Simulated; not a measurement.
The following input was run with an electronic-structure code.

```yaml
crystal:
  lattice:
    - [4.6661094775, 0.0, 0.0]
    - [0.0, 3.3139612404, 0.0]
    - [0.0, 0.0, 5.0696922121]
  atoms:
    - { symbol: Li, position: [0.75, 0.0, 0.2411281645] }
    - { symbol: Li, position: [0.25, 0.0, 0.7588718355] }
    - { symbol: Mg, position: [0.25, 0.5, 0.2502069159] }
    - { symbol: Mg, position: [0.75, 0.5, 0.7497930841] }
basis:
  ecutwfc: 420
kpoints:
  mp_grid: { grid: [8, 12, 8] }
hamiltonian:
  xc: pbesol
scf:
  occupations: { method: gaussian, width: 0.1 }
output:
  forces: true
  stress: true
  eigenvalues: true
  populations: true
```

Run as
```bash
dft run input.yaml --threads 1 --pin off --max-ram 1331MiB --backend cpu --events-out ev --progress --plain --runs-dir out
```

Computed with DFT PBEsol, scalar-relativistic, plane waves, PAW.

Part of what the program printed, abridged:

```
Pseudopotentials: kind: paw
Pseudopotential: Li, paw, valence charge 3, recommended cutoff 420 eV (normal)
Pseudopotential: Mg, paw, valence charge 10, recommended cutoff 420 eV (normal)
Functional definition: PBEsol
Crystal: 4 atoms, lattice volume = 78.394 Å³
Basis set: ecut = 420 eV, 1545 PW (Γ), exchange–correlation on 64×48×72 points (8 copies of the dense FFT grid, shifted against one another)
Bands: 17, of which v1, the nominal top of the filled ones, is band 13 counted from 1 (12 counted from 0)
Symmetry: 8 space group operations
Space group: Pmma (ITA 51), of the structure as read, at distance tolerance 4.3e-5 Å
k-points: 175 of 768
Initial density: superposition of atomic densities (neutral atoms: chi_scale 0, normalization atom), corrected by the library's trained network
Initial wavefunctions: pseudopotential atomic-orbital guess
Functional: x = pbesol(κ = 0.804, μ = 0.12345679), c = pbesol(β = 0.046)
SCF iter   1: F=—  HF=-4230.283734 eV  |F-HF|=—  |Δ(HF+E_count)|=         —  Δρ=1.79e-3  dr2=1.35e-3  ethr=1.77e-3  ⟨swp⟩=4.7  Hψ=13910  notcnv=0
SCF iter   2: F=—  HF=-4230.281137 eV  |F-HF|=—  |Δ(HF+E_count)|=   2.60e-3  Δρ=8.59e-4  dr2=4.39e-4  ethr=5.19e-6  ⟨swp⟩=2.6  Hψ=6613  notcnv=0
SCF iter   3: F=—  HF=-4230.280698 eV  |F-HF|=—  |Δ(HF+E_count)|=   4.39e-4  Δρ=2.05e-4  dr2=5.03e-5  ethr=1.69e-6  ⟨swp⟩=2.0  Hψ=5183  notcnv=0
SCF iter   4: F=—  HF=-4230.280661 eV  |F-HF|=—  |Δ(HF+E_count)|=   3.67e-5  Δρ=1.28e-4  dr2=3.74e-6  ethr=1.93e-7  ⟨swp⟩=2.0  Hψ=5236  notcnv=0
SCF iter   5: F=—  HF=-4230.280655 eV  |F-HF|=—  |Δ(HF+E_count)|=   6.40e-6  Δρ=4.44e-5  dr2=6.09e-7  ethr=1.44e-8  ⟨swp⟩=2.0  Hψ=4698  notcnv=0
SCF iter   6: F=-4230.280654 eV  HF=-4230.280654 eV  |F-HF|=1.09e-7  |Δ(HF+E_count)|=   6.34e-7  Δρ=1.39e-5  dr2=9.35e-8  ethr=3.85e-10  ⟨swp⟩=5.3  Hψ=12931  notcnv=0
SCF 1 converged in 6 iterations: F = -4230.280654 eV  dr2 = 9.35e-8
SCF converged after 6 iterations
Free energy (F): -4230.280654 eV
Harris-Foulkes:  -4230.280654 eV  (|F-HF|=1.09e-7)
Internal energy: -4230.271823 eV  (E = F + TS)
E sigma→0 (E₀):  -4230.276238 eV
Entropy (-TS):   -0.008832 eV (-2.208 meV/atom)
Fermi energy:    3.866796 eV
--- Per-component energies (eV) ---
  E_band       = -905.497396
  E_kinetic    = 193.274329
  E_local      = -3666.716990  (includes V_loc(G=0)·N_el)
  E_nonlocal   = 126.638071
  E_hartree    = 1309.001582
  E_xc         = -76.696607
  E_vxc        = -99.432434  (∫ρ·V_xc dr)
  E_paw        = -601.842865  (= ΣΔE_a)
  E_vpaw       = -77.244353  (= ΣTr[D̂ρ^β])
  E_aug_tail   = 0.000005  (compensation charges beyond the density's cutoff)
  E_ewald      = -1514.047074
  E_core_change = 0.117725  (= ΣΔE_core)
  E_smearing   = -0.008832  (= −TS)
--- Forces (eV/Å), atoms counted from 1 ---
  atom   1  Li     0.00000000     0.00000000     0.07418310
  atom   2  Li     0.00000000     0.00000000    -0.07418310
  atom   3  Mg     0.00000000     0.00000000     0.07776919
  atom   4  Mg     0.00000000     0.00000000    -0.07776919
--- Stress (GPa, compression-positive) ---
        2.896856       0.000000       0.000000
        0.000000       1.242166       0.000000
        0.000000       0.000000      -2.555742
  P = ⅓ Tr σ = 0.5278 GPa (5.278 kbar)
--- Band table (eV; the first three rows and the last of 175) ---
  k-point 0: bands = ["-71.6110", "-71.6104", "-41.6151", "-41.6115", "-38.5635", "-38.5578", "-38.5483", "-38.5456", "-38.5446", "-38.5414", "-1.7685", "2.8081", "3.5535", "3.8620", "6.1085", "8.5084", "9.0482"]
  k-point 1: bands = ["-71.6109", "-71.6104", "-41.6150", "-41.6116", "-38.5633", "-38.5580", "-38.5481", "-38.5456", "-38.5446", "-38.5416", "-1.6883", "2.0632", "3.6387", "4.6660", "6.2729", "7.6771", "8.5591"]
  k-point 2: bands = ["-71.6109", "-71.6105", "-41.6146", "-41.6120", "-38.5627", "-38.5586", "-38.5473", "-38.5455", "-38.5447", "-38.5424", "-1.4477", "1.0859", "3.8943", "5.5948", "6.6137", "6.9870", "7.8590"]
  k-point 174: bands = ["-71.6101", "-71.6101", "-41.6105", "-41.6105", "-38.5606", "-38.5606", "-38.5561", "-38.5561", "-38.5431", "-38.5431", "3.3154", "3.3154", "3.3672", "3.3672", "4.3612", "4.3612", "6.1259"]
--- Löwdin populations: 4 sites ---
  site symbol q [e]
     0     Li      3.1148
     1     Li      3.1148
     2     Mg      9.2807
     3     Mg      9.2807
  spilling = 0.046506 (of n_electrons = 26.000000)
```

The calculation finished and met its thresholds.

Time and hardware: the PBEsol single point behind this (4 atoms in its input) took 6.2 s of wall time on one thread (processor not recorded). The program was a development build.
